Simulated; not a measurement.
**YN: the effect of functional**

The system is YN.

```
Y N
1.0
     0.00000    2.38872    2.38872
     2.38872    0.00000    2.38872
     2.38872    2.38872    0.00000
Y N
1 1
Cartesian
  0.0000 0.0000 0.0000
  2.3887 2.3887 2.3887
```

The cell isn't the ideal one: volume scaled by 0.94.

Alike in all runs:

| Property | Result |
| --- | --- |
| Program | unnamed code |
| Task | single point |
| Potentials or basis | all-electron LAPW, scalar-relativistic |
| Basis error allowed | 0.001 eV/atom |
| k mesh | 9 × 9 × 9 |
| Occupations | fermi-dirac, width 0.05 eV |
| Spin | no spin polarisation |

```csv
functional,cutoff,gap on the mesh (eV),pressure (GPa)
LDA,255 eV (chosen from the basis error),none,5.2
PBEsol,256 eV (chosen from the basis error),?,?
r2SCAN,255 eV (chosen from the basis error),0.51,14.5
```

Task: What does the run with functional PBEsol give?

Result: gap on the mesh none; pressure 9.4 GPa.

Caveats: an odd mesh through Γ misses points on the zone boundary, where band edges often lie (some runs).

A gap of «none» marks a metal or a gap under the smearing width.

Runs at the PBE level aren't shown here.

Wall time of the runs with 2 atoms in the input: PBEsol single point, 7.5 s; LDA single point, 7.8 s; r2SCAN single point, 9.7 s. They ran on one thread of AMD EPYC 7R43 (Zen 3). Each time covers all that its run computed. The hosts were shared, so the times are rough. The program was a development build.
